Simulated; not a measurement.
# YbAl3 (Pm-3m): relaxation of cell and atoms with PBE

Aim: the relaxation of cell and atoms of YbAl3 with PBE.

Program: an electronic-structure code. These are calculated values, not measurements. Logs are shortened: lines on timing, memory, paths and dates and some standing lists are left out, and cuts for length are marked.

### Step 1. The structure

The structure is cubic, space group Pm-3m (No. 221). Conventional cell: a = 4.292 Å, b = 4.292 Å, c = 4.292 Å, α = 90.00°, β = 90.00°, γ = 90.00°. Yb (site symmetry m-3m) is surrounded by 12 Al at 3.03 Å. Al (site symmetry 4/mmm) is surrounded by 4 Yb at 3.03 Å and 8 Al at 3.03 Å.

The cell comes from a database or a generator and needn't be the stable form of this composition.

### Step 2. Relaxation of cell and atoms, PBE, collinear spin, ferromagnetic start

Input file input.yaml:

```yaml
crystal:
  lattice:
    - [4.2921, 0.0, 0.0]
    - [0.0, 4.2921, 0.0]
    - [0.0, 0.0, 4.2921]
  atoms:
    - { symbol: Yb, position: [0.0, 0.0, 0.0], spin: 1.0 }
    - { symbol: Al, position: [0.5, 0.0, 0.5] }
    - { symbol: Al, position: [0.5, 0.5, 0.0] }
    - { symbol: Al, position: [0.0, 0.5, 0.5] }
hamiltonian:
  xc: pbe
  pseudopotentials: { kind: paw }
magnetization:
  spin_polarized: true
kpoints:
  mp_grid: { grid: [6, 6, 6] }
scf:
  occupations: { method: fermi_dirac, width: 0.05 }
output:
  forces: true
  stress: true
  eigenvalues: true
relax:
  f_tol: 0.01
  max_steps: 40
  cell: { stress_tol: 0.05 }
```

Potentials or basis: built-in PAW.

Started as:

```sh
$ dft run input.yaml --threads 2 --pin off --max-ram 5632MiB --backend cpu --events-out ev --progress --plain --runs-dir out
```

Standard output:

```text
Warning: where an SCF of this run starts from atoms to list the orders of its open shells, Yb (site 0, from 0) starts with 0.44 μB on its 4f shell and 0.44 μB on its 5d shell, in the place of the 1.00 μB that the deck gives it: its open shells can hold no more by Hund's first rule. To start from spheres of the given moment, type scf.initial_density.shell_occupations: []
Warning: RAYON_NUM_THREADS=2 ignored (pool sized by the plan → 2); use --threads N
Engine: dft, aarch64-unknown-linux-gnu
Pseudopotentials: kind: paw
Pseudopotential: Yb, paw, valence charge 24, recommended cutoff 420 eV (normal), Yb.paw
Pseudopotential: Al, paw, valence charge 3, recommended cutoff 420 eV (normal), Al.paw
Functional definition: PBE
  parameter kappa = 0.804
  parameter beta = 0.06672455060314922
  exchange = pbe_x(kappa = kappa, mu = beta*pi^2/3)
  correlation = pbe_c(beta = beta)
Crystal: 4 atoms, lattice volume = 79.070 Å³
Basis set: ecut = 420 eV, 1551 PW (Γ), exchange–correlation on 60×60×60 points (8 copies of the dense FFT grid, shifted against one another)
Bands: 21, of which v1, the nominal top of the filled ones, is band 17 counted from 1 (16 counted from 0)
Symmetry: 48 space group operations
Space group: Pm-3m (ITA 221), of the structure as read, at distance tolerance 4.3e-5 Å
Magnetic group: BNS 221.92 (UNI 1594), of the structure as read, at distance tolerance 4.3e-5 Å
k-points: 20 of 216
Non-local potential: Yb, projectors of the file, l = 0: 3, l = 1: 2, l = 2: 2, l = 3: 3
Non-local potential: Al, projectors of the file, l = 0: 2, l = 1: 2, l = 2: 1
PAW form: soft (Blöchl's): semilocal exchange-correlation on the pseudo side does not see the compensation charge
PAW one-centre angular grid: Yb, 590 points (default); XC on 64 Gauss nodes
PAW one-centre angular grid: Al, 110 points (default); XC on 64 Gauss nodes
Initial density: superposition of atomic densities (chi_scale 0.1, normalization cell)
Starting moments: Σ|m| = 1 μB on 1 of 4 sites
Initial wavefunctions: pseudopotential atomic-orbital guess
Functional: x = pbe(κ = 0.804, μ = 0.2195149727645171), c = pbe(β = 0.06672455060314922)
iter 1 solved again at ethr=2.19e-3 eV; its pass at ethr=3.10e-3 eV (dr2=7.22e-1 eV) is discarded
SCF iter   1: F=—  HF=-15409.054086 eV  |F-HF|=—  |Δ(HF+E_count)|=         —  Δρ=3.49e-2 (↑3.49e-2 ↓1.52e-2)  dr2=7.24e-1  dr2_m=3.45e-1  M=0.108 μB ∫|m|=0.124 μB  β_m=0.30  ethr=2.19e-3  ⟨swp⟩=1.0  Hψ=5571  notcnv=0
Mixer restart at iter 1: flushing history
preconditioner: auto → Kerker (q_TF=auto, 2.359 Å⁻¹)  [metal: Δε(μ)=0.019 eV  Ē_g=8.385 eV  σ=0.050 eV  W_gap=0.09  n_scr=18 (ndim 8)  ℏωp=23.3 eV  f_vac=0.000  D(μ)=1.99/eV (n_scr^D=18)]
spin=Collinear: Kerker preconditioning applied to the charge; magnetization (m = ρ↑ − ρ↓) channel mixes plain (no charge-response kernel on spin).
SCF iter   2: F=—  HF=-15408.983544 eV  |F-HF|=—  |Δ(HF+E_count)|=   7.05e-2  Δρ=2.00e-2 (↑2.00e-2 ↓1.56e-2)  dr2=3.12e-1  dr2_m=1.79e-1  M=0.088 μB ∫|m|=0.103 μB  β_m=0.49  ethr=2.19e-3  ⟨swp⟩=2.3  Hψ=1324  notcnv=0
SCF iter   3: F=—  HF=-15408.955966 eV  |F-HF|=—  |Δ(HF+E_count)|=   2.76e-2  Δρ=1.58e-2 (↑1.58e-2 ↓5.62e-3)  dr2=2.56e-1  dr2_m=3.74e-2  M=0.046 μB ∫|m|=0.057 μB  β_m=0.47  ethr=9.44e-4  ⟨swp⟩=2.9  Hψ=1719  notcnv=0
SCF iter   4: F=—  HF=-15408.861607 eV  |F-HF|=—  |Δ(HF+E_count)|=   9.44e-2  Δρ=2.07e-3 (↑1.68e-3 ↓2.07e-3)  dr2=1.29e-2  dr2_m=8.57e-5  M=0.004 μB ∫|m|=0.009 μB  β_m=0.73  ethr=7.76e-4  ⟨swp⟩=2.9  Hψ=1761  notcnv=0
SCF iter   5: F=—  HF=-15408.857783 eV  |F-HF|=—  |Δ(HF+E_count)|=   3.82e-3  Δρ=1.53e-3 (↑1.53e-3 ↓2.71e-4)  dr2=1.36e-3  dr2_m=4.72e-4  M=-0.005 μB ∫|m|=0.005 μB  β_m=0.80  ethr=3.92e-5  ⟨swp⟩=2.5  Hψ=1815  notcnv=0
[... 81 lines left out ...]
Spin contamination: 0.0000 ħ² per cell (⟨S²⟩ above its minimum at these occupations)
Per-site moments (μB) at R_I (Å): [(1.3396181306868735e-10, 1.2337021172025093), (3.700617546537513e-12, 1.2337021172025093), (3.700335278555386e-12, 1.2337021172025093), (3.700356113776516e-12, 1.2337021172025093)]
Free energy (F): -15408.889157 eV
Harris-Foulkes:  -15408.889157 eV  (|F-HF|=0.00e0)
Internal energy: -15408.869667 eV  (E = F + TS)
E sigma→0 (E₀):  -15408.879412 eV
Entropy (-TS):   -0.019489 eV (-4.872 meV/atom)
Fermi energy:    9.876499 eV
--- Per-component energies (eV) ---
  E_band       = 39.523944
  E_kinetic    = 433.165124
  E_local      = -7172.647329  (includes V_loc(G=0)·N_el)
  E_nonlocal   = 561.776893
  E_hartree    = 3195.969821
  E_xc         = -287.049524
  E_vxc        = -296.268456  (∫ρ·V_xc dr)
  E_paw        = -8745.827839  (= ΣΔE_a)
  E_vpaw       = 121.557966  (= ΣTr[D̂ρ^β])
  E_aug_tail   = -0.000003  (compensation charges beyond the density's cutoff)
  E_ewald      = -3394.256810
  E_smearing   = -0.019489  (= −TS)
  E_closure    = 0.000000  (closes the sum)
  Σ components = -15408.889157   (vs F -15408.889157, Δ=0.00e0)
--- Forces (eV/Å), atoms counted from 1 ---
  atom   1  Yb     0.00000000    -0.00000000     0.00000000
  atom   2  Al     0.00000000     0.00000000     0.00000000
  atom   3  Al     0.00000000    -0.00000000    -0.00000000
  atom   4  Al     0.00000000    -0.00000000    -0.00000000
  max |Σ_I F_I| component: 1.18e-30 eV/Å
--- Stress (GPa, compression-positive) ---
       -0.018475       0.000000      -0.000000
        0.000000      -0.018475      -0.000000
       -0.000000      -0.000000      -0.018475
  P = ⅓ Tr σ = -0.0185 GPa (-0.185 kbar)
--- Band table (eV; the first three rows and the last of 40) ---
  k-point 0 ↑: bands = ["-41.1411", "-13.4510", "-13.4510", "-13.4510", "0.6728", "7.5965", "7.5965", "8.5857", "8.5857", "8.5857", "9.4228", "9.4228", "9.4228", "9.4953", "9.7159", "9.7159", "9.7159", "11.6095", "12.7099", "12.7099", "12.7099"]
  k-point 1 ↑: bands = ["-41.1409", "-13.4690", "-13.4495", "-13.4495", "0.9368", "6.3078", "7.7993", "8.6103", "8.6103", "9.1616", "9.4147", "9.4238", "9.4238", "9.4903", "9.6710", "9.6710", "9.8796", "12.2300", "12.2300", "12.6786", "12.8507"]
  k-point 2 ↑: bands = ["-41.1404", "-13.5045", "-13.4466", "-13.4466", "1.6993", "4.5298", "8.3694", "8.6587", "8.6587", "9.3685", "9.4017", "9.4169", "9.4169", "9.4808", "9.5622", "9.5622", "10.8385", "11.6580", "11.7764", "11.7764", "13.1854"]
  k-point 19 ↓: bands = ["-41.1384", "-13.5012", "-13.5012", "-13.5012", "5.4484", "5.4484", "5.4484", "6.0716", "7.9402", "7.9402", "7.9402", "9.4886", "9.4886", "9.4886", "9.5182", "9.5182", "9.5182", "9.5601", "11.1799", "15.2413", "15.2413"]
--- Relaxed structure (4 steps of the walk, 4 accepted, 1 SCFs on fresh bases) ---
  F+E_penalty+E_count = -15408.88915672 eV   max|allowed force component| = 2.958e-31 eV/Å   (the final SCF, on the basis selected at the relaxed cell)
  cell:  # Å, volume = 75.6666 Å³
    - [4.229620038972582, -1.0913603018194335e-33, 0.0]
    - [-2.8888949165808534e-33, 4.229620038972582, -1.925929944387236e-34]
    - [2.567906592516315e-34, -1.925929944387236e-34, 4.229620038972582]
  atoms:
    - { symbol: Yb, position: [-4.861079905919607e-35, -4.966247500038283e-37, 5.1415268235682715e-36] }
    - { symbol: Al, position: [0.5, -2.6291898529615823e-37, 0.5] }
    - { symbol: Al, position: [0.5, 0.5, -1.4022345882461211e-36] }
    - { symbol: Al, position: [1.1217876705968092e-35, 0.5, 0.5] }
```

It took 15 s on 2 threads of Arm Neoverse V1, shared host; peak memory 0.38 GiB.

Results:

* Free energy: -15408.8892 eV
* Relaxed volume: 18.92 Å³/atom
* Relaxed cell: a = 4.230 Å, b = 4.230 Å, c = 4.230 Å, α = 90.00°, β = 90.00°, γ = 90.00°
* Space group after relaxing (to 0.05 Å): Pm-3m (No. 221)
* Energy gained by relaxing: 7.7 meV/atom
* Ionic steps: 5
* Pressure after relaxing: 0.0 GPa
* Band gap on the k mesh: none (metal or under the smearing width)
* Net moment: 0.00 μB per cell
* Absolute moment: 0.00 μB per cell

The path:
| step | energy change (eV) | largest force (eV/Å) | volume (Å³) |
| --- | --- | --- | --- |
| 1 | 0.0000 | 0.0000 | 79.07 |
| 2 | -0.0248 | 0.0000 | 74.09 |
| 3 | -0.0316 | 0.0000 | 75.78 |
| 4 | -0.0317 | 0.0000 | 75.67 |
| 5 | -0.0310 | 0.0000 | 75.67 |

Final structure:
```
Yb Al
1.0
     4.22962    0.00000    0.00000
     0.00000    4.22962    0.00000
     0.00000    0.00000    4.22962
Yb Al
1 3
Direct
  0.00000 0.00000 0.00000
  0.50000 0.00000 0.50000
  0.50000 0.50000 0.00000
  0.00000 0.50000 0.50000
```

Caveat: the plane-wave basis is chosen anew once the cell has moved, so the energies of steps on either side of that aren't comparable; spin-orbit coupling is left out, which moves the levels of the heavy elements; without U or exact exchange the f levels are misplaced, which can close gaps and shift moments and volumes; the starting moments weren't kept.
